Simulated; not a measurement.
Runs of the program on Al2O3. It takes space group R-3 (No. 148, trigonal). The conventional cell has a = 4.798 Å, b = 4.798 Å, c = 13.388 Å, α = 90.00°, β = 90.00°, γ = 120.00°. Al (site symmetry 3) has 6 O at 1.83 to 2.00 Å as nearest neighbours. Around Al (site symmetry -3) lie 6 O at 1.92 Å. Al (site symmetry -3) has 6 O at 1.91 Å as nearest neighbours. O (site symmetry 1) has 4 Al at 1.83 to 2.00 Å as nearest neighbours. Measurements of this composition are mostly on another form, of space group No. 167.

```tsv
task	level	cell	k mesh	cutoff (eV)	smearing	level	run kind	points for each segment of the path	gap on the mesh (eV)	pressure (GPa)	relaxed volume (Å³/atom)	largest force (eV/Å)
band structure	LDA	as given	6 × 6 × 6	420	fixed	lda	scf	-	5.98	-3.9	-	0.07
band structure	r2SCAN	as given	7 × 7 × 7	500	fermi-dirac 0.05 eV	-	-	10	6.94	0.8	-	0.04
relaxation of cell and atoms	PBEsol+D4	relaxed	7 × 7 × 7	420	fermi-dirac 0.05 eV	-	-	-	5.96	0.0	8.88	-
band structure	PBEsol	as given	7 × 7 × 7	420	fermi-dirac 0.05 eV	-	-	10	5.96	2.8	-	0.15
band structure	LDA	as given	7 × 7 × 7	420	fermi-dirac 0.05 eV	-	-	10	5.98	-3.9	-	0.07
band structure	HSE06	as given	4 × 4 × 4	420	fixed	hse06	scf	-	7.94	-	-	0.04
band structure	PBE0	as given	4 × 4 × 4	420	fixed	pbe0	scf	-	8.69	-	-	(a)
band structure	LDA	as given	5 × 5 × 5	420	fermi-dirac 0.05 eV	-	-	10	5.98	-3.9	-	0.07
relaxation of cell and atoms	LDA	relaxed	7 × 7 × 7	420	fermi-dirac 0.05 eV	-	-	-	(b)	0.0	8.74	-
band structure	r2SCAN	as given	6 × 6 × 6	500	fixed	r2scan	scf	-	6.94	0.8	-	0.04
```

Alike in all rows: potentials or basis built-in PAW; no spin polarisation.

Q: Estimate the missing entries.

A: (a) 0.02; (b) 6.18.

Caveats: the PAW data sets come from PBE, with cores solved anew for the run's functional, which leaves a small shift of forces and pressure; odd divisions of the mesh miss points on the zone boundary, where band edges often lie, so the gap on the mesh can be too wide (some runs); the plane-wave basis is chosen anew once the cell has moved, so the energies of steps on either side of that aren't comparable (some runs).

A k mesh can miss the band edges.

Not every run made on this cell is shown here.

Wall-clock times with 10 atoms in the input: LDA band structure (3 runs), 2.6 to 16 s each on 2 to 4 threads; PBEsol band structure, 7.4 s on 4 threads; r2SCAN band structure (2 runs), 6.7 to 15 s each on 2 to 4 threads; PBEsol+D4 cell relaxation, 20 s on 4 threads; LDA cell relaxation, 21 s on 4 threads; PBE0 band structure, 26 s on one NVIDIA H100 GPU, with 2 threads; HSE06 band structure, 31 s on one NVIDIA H100 GPU, with 2 threads. They ran on 2 to 4 threads of various AMD EPYC, Arm Neoverse and Intel Xeon processors, plus one NVIDIA H100 GPU for 2 of the runs. The times give a sense of scale, and aren't a controlled comparison. The hosts were shared, and the program was a development build.
